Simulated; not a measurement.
# ZrO2: Field gradients at the nuclei

The cell is a refined structure from the COD, its atoms then relaxed with PBE in this cell.

```
Zr O
1.0
     5.14770    0.00000    0.00000
     0.00000    5.20960    0.00000
    -0.85137    0.00000    5.24779
Zr O
4 8
Direct
  0.27663 0.04221 0.20967
  0.72337 0.54221 0.29033
  0.72337 0.95779 0.79033
  0.27663 0.45779 0.70967
  0.07105 0.33719 0.34055
  0.92895 0.83719 0.15945
  0.92895 0.66281 0.65945
  0.07105 0.16281 0.84055
  0.44802 0.75779 0.47923
  0.55198 0.25779 0.02077
  0.55198 0.24221 0.52077
  0.44802 0.74221 0.97923
```

Sites (sets of like atoms) are named by element and the number of their first atom in this list.

Method: Kohn–Sham DFT, PBE, plane waves and PAW (field gradients read without the response of the frozen cores, which leaves them typically 4 to 6 % off), scalar-relativistic, 420 eV cutoff, Γ-centred 5×5×5 k-points, Fermi–Dirac smearing 0.02 eV.

C_Q = eQV_zz/h, which is 24.18 MHz for Q = 1 b and V_zz = 10²¹ V/m²; η = (V_xx − V_yy)/V_zz. Directions are in the Cartesian axes of the cell vectors above, for the atom listed; none is given where the gradient is under 0.02 or η is above 0.95.

| site | first atom | first shell | V_zz (10²¹ V/m²) | η | direction of V_zz (x, y, z) |
| --- | --- | --- | --- | --- | --- |
| Zr | 1 | 7 O at 2.05–2.25 Å | 5.48 | 0.12 | -0.45 0.04 0.89 |
| O5 | 5 | 3 Zr at 2.05–2.17 Å | 1.11 | 0.81 | -0.50 0.66 0.56 |
| O9 | 9 | 4 Zr at 2.15–2.25 Å | 1.12 | 0.80 | 0.78 0.44 -0.45 |

At this cell the principal stresses reach 5 GPa in size with PBE, which can matter for small gradients. Without spin–orbit coupling (the program notes it for Zr) the gradients can shift by some per cent, and by up to a factor of two, as the program warns.

The relaxation (7 steps) took 53 s of wall time (53 s of CPU time) and 0.63 GiB at its peak, on 1 thread of Intel Xeon 6975P-C (Granite Rapids) (x86_64; 16 cores open to the job, memory cap 3.0 GiB, no GPU), a shared host with a load of 0.1 a core.
